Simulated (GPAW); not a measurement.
# MgS (Niningerite) (Fm-3m) in GPAW: settings compared, part 2 of 2

GPAW 26.7.0. Earlier steps stand in the parts before.

## (6) Single point, PBE

Input file run.py:

```python
from ase import Atoms
from ase.dft.bandgap import bandgap
from ase.io import write
from ase.units import GPa
from gpaw import GPAW, PW

atoms = Atoms(['S', 'Mg'],
              cell=[[0.0, 2.60165, 2.60165],
                    [2.60165, 0.0, 2.60165],
                    [2.60165, 2.60165, 0.0]],
              scaled_positions=[[0.5, 0.5, 0.5],
                                [0.0, 0.0, 0.0]],
              pbc=True)

calc = GPAW(mode=PW(600),
            xc='PBE',
            kpts={'size': (7, 7, 7), 'gamma': True},
            occupations={'name': 'fermi-dirac', 'width': 0.05},
            nbands=16,
            maxiter=120,
            txt='gpaw.txt')
atoms.calc = calc
energy = atoms.get_potential_energy()
forces = atoms.get_forces()
stress = atoms.get_stress()
calc.write('gs.gpw')
write('result.traj', atoms)
print(f'Energy: {energy:.6f} eV')
print('Forces (eV/A):')
print(forces.round(4))
print('Stress (GPa):', (stress / GPa).round(3))
print('Fermi level:', round(calc.get_fermi_level(), 4), 'eV')
print(f'Gap: {bandgap(calc)[0]:.4f} eV, direct: {bandgap(calc, direct=True)[0]:.4f} eV')
```

Potentials or basis: GPAW PAW data sets (gpaw-data 1.2.1), pw.

On the command line:

```sh
$ OMP_NUM_THREADS=1 python run.py
```

gpaw.txt:

```text
__  _  _
 | _ |_)|_||  |
 |__||  | ||/\| - 26.7.0

Input parameters:
  mode=PW(ecut=600.0),
  kpts=MonkhorstPack(size=(7, 7, 7), gamma=True),
  maxiter=120,
  nbands=16,
  occupations=Occupations(name='fermi-dirac', width=0.05),
  xc=XC(name='PBE')

Diagonalizing LCAO Hamiltonian
Converting LCAO to pw mode

               S

       Mg

Atoms  # Å, Bohr magnetons
|   | symbol |        x |        y |        z |    initial magnetic moments |
|---|--------|----------|----------|----------|-----------------------------|
| 0 |      S | 2.601650 | 2.601650 | 2.601650 | ( 0.0000,  0.0000,  0.0000) |
| 1 |     Mg | 0.000000 | 0.000000 | 0.000000 | ( 0.0000,  0.0000,  0.0000) |

Unit cell  # Å
| periodic |        x |        y |        z |  lengths |    angles |
|----------|----------|----------|----------|----------|-----------|
|      yes | 0.000000 | 2.601650 | 2.601650 | 3.679289 | 60.000000 |
|      yes | 2.601650 | 0.000000 | 2.601650 | 3.679289 | 60.000000 |
|      yes | 2.601650 | 2.601650 | 0.000000 | 3.679289 | 60.000000 |

Number of symmetries: 48
Symmetry operations  # r_c * U_cc + t_c -> r_c
|    | kind |            matrix            |
|----|------|------------------------------|
|  0 |  σ   |  1, 0, 0,  1, 0,-1,  1,-1, 0 |
|  1 |  C2  |  1, 0, 0,  1,-1, 0,  1, 0,-1 |
|  2 |  E   |  1, 0, 0,  0, 1, 0,  0, 0, 1 |
|  3 |  σ   |  1, 0, 0,  0, 0, 1,  0, 1, 0 |
|  4 |  C4  |  1, 0,-1,  1, 0, 0,  1,-1, 0 |
|  5 |  S6  |  1, 0,-1,  1,-1, 0,  1, 0, 0 |
|  6 |  σ   |  1, 0,-1,  0, 1,-1,  0, 0,-1 |
|  7 |  C3  |  1, 0,-1,  0, 0,-1,  0, 1,-1 |
|  8 |  S6  |  1,-1, 0,  1, 0, 0,  1, 0,-1 |
|  9 |  C4  |  1,-1, 0,  1, 0,-1,  1, 0, 0 |
| 10 |  C3  |  1,-1, 0,  0,-1, 1,  0,-1, 0 |
| 11 |  σ   |  1,-1, 0,  0,-1, 0,  0,-1, 1 |
[... 166 lines left out ...]

SCF iterations
|iter     | |      energy | eigst |  dens |
|---------|-|-------------|-------|-------|
|iter:   1| |   -8.905634 | -0.10 |       |
|iter:   2| |   -8.841838 | -2.12 | -1.15 |
|iter:   3| |   -8.593156 | -1.62 | -1.18 |
|iter:   4| |   -8.599347 | -3.05 | -1.78 |
|iter:   5| |   -8.601084c| -3.72 | -2.18 |
|iter:   6| |   -8.601103c| -5.62 | -3.34 |
|iter:   7| |   -8.601106c| -6.62 | -3.78 |
|iter:   8| |   -8.601107c| -8.60c| -4.77c|

Converged in 8 steps
Energy contributions relative to reference atoms: (reference = -16307.264786)

Energy contributions:
  Kinetic:           7.247563
  Coulomb:          -5.961723
  Zero:              0.051578
  External:          0.000000
  Xc:               -9.938524
  Entropy:          -0.000000
  Spinorbit:         0.000000
  ----------------------------
  Free energy:      -8.601107
  Extrapolated:     -8.601107

dipole moment: (-7.471192, -7.471192, -7.471192)  # |e|*Ang

Fermi level: 5.868
Eigenvalues  # (at kpt = [0.000, 0.000, 0.000])
| band index |      eig [eV] | occ [0-2] |
|------------|---------------|-----------|
|          0 |       -70.204 |     2.000 |
|          1 |       -36.980 |     2.000 |
|          2 |       -36.980 |     2.000 |
|          3 |       -36.980 |     2.000 |
|          4 |        -8.031 |     2.000 |
|          5 |         4.635 |     2.000 |
[... 8 lines left out ...]
|         14 |        17.180 |     0.000 |
|         15 |        17.891 |     0.000 |

Gap: 3.006 eV
Transition (v -> c):
  (s=0, k=0, n=7, [0.00, 0.00, 0.00]) -> (s=0, k=16, n=8, [0.43, 0.43, 0.00])
Direct/indirect transitions are different
Direct gap: 3.722 eV
Transition at: (s=0, k=0, n=7, [0.00, 0.00, 0.00])

Forces  # eV/Ang
|        x |        y |        z |
|----------|----------|----------|
| -0.00000 |  0.00000 |  0.00000 |  # S    0
| -0.00000 | -0.00000 | -0.00000 |  # Mg   1

Stress tensor  # eV/Ang^3
|         x |         y |         z |
|-----------|-----------|-----------|
| -0.006373 | -0.000000 | -0.000000 |
| -0.000000 | -0.006373 | -0.000000 |
| -0.000000 | -0.000000 | -0.006373 |

# Writing to gs.gpw (mode='')
```

What came out:

| Item | Value |
| --- | --- |
| Free energy | -8.6011 eV |
| Pressure | 1.0 GPa |
| Band gap on the k mesh | 3.01 eV, indirect (least direct gap 3.72 eV) |

Caveat: the cutoff is short for stress and forces, so pressures can be off by a GPa or more; an odd mesh through Γ misses points on the zone boundary, where band edges often lie. As with any semilocal functional, this PBE gap is likely too small.

## (7) Summary

```tsv
task	level	potentials or basis	cell	k mesh	cutoff (eV)	maxiter	optimizer	fmax	max steps	convergence	gap on the mesh (eV)	pressure (GPa)	relaxed volume (Å³/atom)
relaxation of cell and atoms	PBEsol+D3(BJ)	PAW data sets generated in the run's folder for this functional, pw	relaxed	9 × 9 × 9	800	150	BFGS	0.02 eV/Å	60	density=1e-05 forces=0.0001	2.95	0.2	16.74
relaxation of cell and atoms	PBEsol+D3(BJ)+ATM	PAW data sets generated in the run's folder for this functional, pw	relaxed	9 × 9 × 9	800	150	BFGS	0.02 eV/Å	60	density=1e-05 forces=0.0001	2.93	0.1	16.84
relaxation of cell and atoms	PBEsol+D4	PAW data sets generated in the run's folder for this functional, pw	relaxed	9 × 9 × 9	800	150	BFGS	0.02 eV/Å	60	density=1e-05 forces=0.0001	2.91	0.1	17.07
single point	PBEsol	PAW data sets generated in the run's folder for this functional, pw	as given	7 × 7 × 7	600	120	-	-	-	default	2.93	-0.9	-
single point	PBE	GPAW PAW data sets (gpaw-data 1.2.1), pw	as given	7 × 7 × 7	600	120	-	-	-	default	3.01	1.0	-
```

Alike in all rows: no spin polarisation; smearing fermi-dirac 0.05 eV.

Caveats: an odd mesh through Γ misses points on the zone boundary, where band edges often lie; the real-space grid changes only in steps as the cell moves (some runs); the cutoff is short for stress and forces, so pressures can be off by a GPa or more (some runs).

Absolute energies hang on the potentials; compare differences alone.
